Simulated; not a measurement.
## Y₃SbO₇: ¹⁷O NMR of the central transition

Cell: a Materials Project structure (computed, not necessarily an observed phase), taken as it stands.

Space group Cmcm (No. 63); a = 7.4196, b = 10.4971, c = 7.4575 Å.

| site | Wyckoff | site symmetry | x | y | z |
| --- | --- | --- | --- | --- | --- |
| Y1 | 4b | 2/m.. | 0.5000 | 0.0000 | 0.0000 |
| Y3 | 8g | ..m | 0.7343 | 0.7345 | 0.7500 |
| Sb | 4a | 2/m.. | 0.0000 | 0.0000 | 0.0000 |
| O9 | 4c | m2m | 0.5000 | 0.8626 | 0.7500 |
| O11 | 4c | m2m | 0.5000 | 0.1300 | 0.7500 |
| O13 | 4c | m2m | 0.5000 | 0.5680 | 0.7500 |
| O15 | 16h | 1 | 0.1962 | 0.1244 | 0.0300 |

One atom of each set is listed; the run and its k-mesh use a cell of 22 atoms with edges of 6.43, 6.43, 7.46 Å.

Method: Kohn–Sham DFT, PBE, plane waves and PAW, scalar-relativistic, 420 eV cutoff, Γ-centred 4×4×3 k-points, Fermi–Dirac smearing 0.02 eV.

¹⁷O has I = 5/2 and Q = -25.58 mb (Pyykkö 2018); at 35.2 T its Larmor frequency is ν₀ = 203.3 MHz. Only the quadrupole interaction is simulated: positions count from each site's isotropic chemical shift, and J coupling is left out, as are shift anisotropy and dipolar coupling, which fast spinning averages.

Simulated pattern of one O site (fast magic-angle spinning, Gaussian broadening 0.06 kHz):

| offset (kHz) | height |
| --- | --- |
| -1.749 | 0 |
| -1.706 | 1 |
| -1.663 | 4 |
| -1.619 | 6 |
| -1.576 | 7 |
| -1.533 | 7 |
| -1.490 | 7 |
| -1.447 | 7 |
| -1.404 | 7 |
| -1.360 | 8 |
| -1.317 | 8 |
| -1.274 | 8 |
| -1.231 | 8 |
| -1.188 | 9 |
| -1.145 | 17 |
| -1.102 | 40 |
| -1.058 | 55 |
| -1.015 | 74 |
| -0.972 | 86 |
| -0.929 | 70 |
| -0.886 | 59 |
| -0.843 | 54 |
| -0.799 | 51 |
| -0.756 | 50 |
| -0.713 | 49 |
| -0.670 | 49 |
| -0.627 | 50 |
| -0.584 | 51 |
| -0.540 | 53 |
| -0.497 | 56 |
| -0.454 | 60 |
| -0.411 | 68 |
| -0.368 | 84 |
| -0.325 | 100 |
| -0.282 | 85 |
| -0.238 | 69 |
| -0.195 | 54 |
| -0.152 | 21 |
| -0.109 | 2 |
| -0.066 | 0 |

Q: Which |C_Q| and η does the pattern imply?

A: The pattern spans 1.51 kHz before broadening and its centre of gravity is at -0.671 kHz, which fixes P_Q; the places of the horns and steps fix η. That gives P_Q = 4.77 MHz, |C_Q| = 4.75 MHz and η = 0.17, the values that the calculation gives site O15 (1 Sb at 1.97 Å, 2 Y at 2.27–2.40 Å; also 1 Y at 2.61 Å). The other sites have |C_Q| = 1.69, 0.440, 4.33 MHz. The sign of C_Q can't be read from the pattern.

At O15 V_zz points along its shortest bond, to Sb (within 12°).

The largest force is 0.4 eV/Å, so the atoms aren't at the calculated equilibrium and relaxing them would move these values. Without spin–orbit coupling (the program notes it for Sb and Y) the gradients can shift by some per cent, and by up to a factor of two, as the program warns.

The run behind this (22 atoms in its input) needed 35 s of wall time on one thread of AMD EPYC 9R14 (Zen 4). Launch command: `dft run input.yaml --threads 1 --pin off --max-ram 2560MiB --backend cpu --events-out ev --progress --plain --runs-dir out`. The host was shared, so the time is rough. The program was a development build.
